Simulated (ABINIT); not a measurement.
# AlPt3 (Pm-3m) in ABINIT: settings compared, part 2 of 2

ABINIT 10.8.3 (patched build).

## (3) Phonons, PBE (cell relaxed at zero pressure by an earlier run)

File run.abi:

```
# Datasets
ndtset 2

# Pseudopotentials
pp_dirpath "./"
pseudos "Pt.GGA_PBE-JTH.xml, Al.GGA_PBE-JTH.xml"

# Structure
acell 3*1.0 Angstrom
rprim
     3.9221157400     0.0000000000     0.0000000000
     0.0000000000     3.9221157400     0.0000000000
     0.0000000000     0.0000000000     3.9221157400
ntypat 2
znucl 78 13
natom 4
typat 1 1 1 2
chkprim 0
chksymtnons 0
tolsym 1.0e-6
xred
            1/2            0.0            1/2
            1/2            1/2            0.0
            0.0            1/2            1/2
            0.0            0.0            0.0

# Plane-wave basis
ecut 435.382180 eV
pawecutdg 32.0
pawxcdev 0
ecutsm 0.5

# k points
ngkpt 8 8 8
nshiftk 1
shiftk 0.0 0.0 0.0

# Exchange and correlation
ixc 11

# Bands and occupations
nband 25
occopt 7
tsmear 0.136 eV

# SCF cycle
nstep 80

# Output
prteig 0
prtebands 0
prtwf 0
prtden 0
prtpot 0

# Dataset 1: ground state
kptopt1 1
tolvrs1 1.0e-11
prtwf1 1
tolwfr1 1.0e-14
nbdbuf1 4
nline1 6

# Dataset 2: response at q = 0 to atomic displacements
rfphon2 1
rfatpol2 1 4
rfdir2 1 1 1
getwfk2 1
kptopt2 2
nqpt2 1
qpt2 0.0 0.0 0.0
tolvrs2 1.0e-8
```

File mrgddb.in:

```
merged_DDB
AlPt3
2
runo_DS1_DDB
runo_DS2_DDB
```

File anaddb.abi:

```
ddb_filepath "merged_DDB"
output_file "anaddb.abo"
outdata_prefix "ana"
asr 2
chneut 0
dipdip 0
dieflag 0
enunit 0
eivec 0
nph1l 1
qph1l 0.0 0.0 0.0 1.0
```

Potentials or basis: JTH PAW PBE v2.0.

Launch:

```
$ abinit run.abi > log 2>&1
$ mrgddb < mrgddb.in > mrgddb.log 2>&1
$ anaddb anaddb.abi > anaddb.log 2>&1
```

run.abo:

```text
.Version 10.8.3 of ABINIT
 DATASET    1 : space group Pm -3 m (#221); Bravais cP (primitive cubic)
================================================================================
 Values of the parameters that define the memory need for DATASET  1.
     intxc =       0    ionmov =       0      iscf =      17    lmnmax =      18
     lnmax =       6     mgfft =      30  mpssoang =       3    mqgrid =    3001
     natom =       4  nloc_mem =       2    nspden =       1   nspinor =       1
    nsppol =       1      nsym =      48    n1xccc =       1    ntypat =       2
    occopt =       7   xclevel =       2
       mpw =        1273          nfft =       27000          nkpt =          35
 PAW method is used; the additional fine FFT grid is defined by:
   mgfftf=        40    nfftf =     64000
================================================================================
================================================================================

 DATASET    2 : space group Pm -3 m (#221); Bravais cP (primitive cubic)
================================================================================
 Values of the parameters that define the memory need for DATASET  2 (RF).
     intxc =       0      iscf =       7    lmnmax =      18     lnmax =       6
     mgfft =      30  mpssoang =       3    mqgrid =    3001     natom =       4
  nloc_mem =       2    nspden =       1   nspinor =       1    nsppol =       1
      nsym =      48    n1xccc =       1    ntypat =       2    occopt =       7
   xclevel =       2
      nfft =       27000          nkpt =         260
================================================================================
================================================================================

--------------------------------------------------------------------------------
------------- Echo of variables that govern the present computation ------------
--------------------------------------------------------------------------------
 -outvars: echo values of preprocessed input variables --------
            acell      1.8897261259E+00  1.8897261259E+00  1.8897261259E+00 Bohr
              amu      1.95080000E+02  2.69815390E+01
          chkprim           0
      chksymtnons           0
             ecut      1.60000000E+01 Hartree
           ecutsm      5.00000000E-01 Hartree
           getwfk1          0
           getwfk2          1
             iscf1         17
[... 542 lines left out ...]

 ---- first-order wavefunction calculations are completed ----

 ==> Compute Derivative Database <==

  Dynamical matrix, in cartesian coordinates,
   if specified in the inputs, asr has been imposed
     j1       j2             matrix element
  dir pert dir pert     real part    imaginary part

   1    1   1    1         0.0854592999         0.0000000000
   1    1   1    2         0.0228359728         0.0000000000
   1    1   1    3        -0.0882580675         0.0000000000
   1    1   1    4        -0.0200372052         0.0000000000
[... 51 lines left out ...]
   3    4   3    1        -0.0200372840         0.0000000000
   3    4   3    2         0.0088679347         0.0000000000
   3    4   3    3        -0.0200372840         0.0000000000
   3    4   3    4         0.0312066333         0.0000000000

  Phonon wavevector (reduced coordinates) :  0.00000  0.00000  0.00000
 Phonon energies in Hartree :
   0.000000E+00  0.000000E+00  0.000000E+00  4.196446E-04  4.196446E-04
   4.196446E-04  7.197560E-04  7.197560E-04  7.197560E-04  9.446739E-04
   9.446739E-04  9.446739E-04
 Phonon frequencies in cm-1    :
   0.000000E+00  0.000000E+00  0.000000E+00  9.210134E+01  9.210134E+01
   9.210135E+01  1.579682E+02  1.579682E+02  1.579682E+02  2.073319E+02
   2.073319E+02  2.073319E+02

== END DATASET(S) ==============================================================
================================================================================

 -outvars: echo values of variables after computation  --------
            acell      1.8897261259E+00  1.8897261259E+00  1.8897261259E+00 Bohr
           etotal1    -8.3270738397E+01
           etotal2     1.7184604033E+00
            fcart1    -0.0000000000E+00 -0.0000000000E+00 -0.0000000000E+00
                      -0.0000000000E+00 -0.0000000000E+00 -0.0000000000E+00
                      -0.0000000000E+00 -0.0000000000E+00 -0.0000000000E+00
                      -0.0000000000E+00 -0.0000000000E+00 -0.0000000000E+00
            fcart2     0.0000000000E+00  0.0000000000E+00  0.0000000000E+00
                       0.0000000000E+00  0.0000000000E+00  0.0000000000E+00
                       0.0000000000E+00  0.0000000000E+00  0.0000000000E+00
                       0.0000000000E+00  0.0000000000E+00  0.0000000000E+00
            rprim      3.9221157400E+00  0.0000000000E+00  0.0000000000E+00
                       0.0000000000E+00  3.9221157400E+00  0.0000000000E+00
                       0.0000000000E+00  0.0000000000E+00  3.9221157400E+00
           strten1     4.7407084295E-06  4.7407084295E-06  4.7407084295E-06
                       0.0000000000E+00  0.0000000000E+00  0.0000000000E+00
           strten2     0.0000000000E+00  0.0000000000E+00  0.0000000000E+00
                       0.0000000000E+00  0.0000000000E+00  0.0000000000E+00
           xangst      1.9610578700E+00  0.0000000000E+00  1.9610578700E+00
                       1.9610578700E+00  1.9610578700E+00  0.0000000000E+00
                       0.0000000000E+00  1.9610578700E+00  1.9610578700E+00
                       0.0000000000E+00  0.0000000000E+00  0.0000000000E+00
             xred      5.0000000000E-01  0.0000000000E+00  5.0000000000E-01
                       5.0000000000E-01  5.0000000000E-01  0.0000000000E+00
                       0.0000000000E+00  5.0000000000E-01  5.0000000000E-01
                       0.0000000000E+00  0.0000000000E+00  0.0000000000E+00
 Calculation completed.
```

Run time: 31 min. Hardware: 1 thread of Intel Xeon at 2.50GHz (Skylake/Cascade Lake), shared host; peak memory 0.67 GiB.

What came out:

```yaml
Free_energy: -2265.9122 eV
Pressure: -0.1 GPa
Band_gap_on_the_k_mesh: none (metal or under the smearing width)
Highest_phonon_frequency_at_Γ: 207 cm⁻¹
```

Phonon frequencies in cm⁻¹ (negative: imaginary):
```csv
q point,frequencies
"(0.000, 0.000, 0.000)",0 0 0 92 92 92 158 158 158 207 207 207
```

Spin-orbit coupling is left out, which matters for the levels of Pt.
